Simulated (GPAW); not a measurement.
Cu:

```xyz
2
Lattice="0.0000 -1.8075 -1.8075 -1.8075 0.0000 -1.8075 1.8075 1.8075 -3.6150" Properties=species:S:1:pos:R:3 pbc="T T T"
Cu   -0.0175    0.0224   -3.5952
Cu   -1.7900   -0.0224   -1.8273
```

The cell isn't the ideal one: all atoms moved at random, sigma 0.05 Å a component.

| Item | Value |
| --- | --- |
| Program | GPAW 26.7.0 |
| Task | relaxation of the atoms |
| Functional | BLYP |
| Potentials or basis | PAW data sets generated in the run's folder for this functional |
| Cutoff | 600 eV |
| Basis | pw |
| k mesh | 10 × 10 × 6 |
| Occupations | fermi-dirac, width 0.05 eV |
| Spin | no spin polarisation |

At the start: volume 11.81 Å³/atom.

**Question.** Where does the relaxation end?

**Answer.** Over 5 steps the energy falls by 2.2 meV/atom; space group Fm-3m (No. 225, to 0.05 Å).

Step by step:
| step | energy change (eV) | largest force (eV/Å) |
| --- | --- | --- |
| 1 | 0.0000 | 0.1672 |
| 2 | -0.0007 | 0.1425 |
| 3 | -0.0029 | 0.0872 |
| 4 | -0.0031 | 0.0853 |
| 5 | -0.0044 | 0.0417 |

Final structure:
```xyz
2
Lattice="0.0000 -1.8075 -1.8075 -1.8075 0.0000 -1.8075 1.8075 1.8075 -3.6150" Properties=species:S:1:pos:R:3 pbc="T T T"
Cu    0.0000    0.0045   -3.6151
Cu   -1.8075   -0.0045   -1.8074
```

Caveat: with this Cu data set, volumes or pressures lay over 1.5 % or 2 GPa off other programs in two to four cells of ten; the real-space grid changes only in steps as the cell moves.

Timing: the BLYP relaxation behind this (2 atoms in its input) took 4.1 min of wall time on one thread of Arm Neoverse V2. The host was shared with other jobs, which can slow a run.
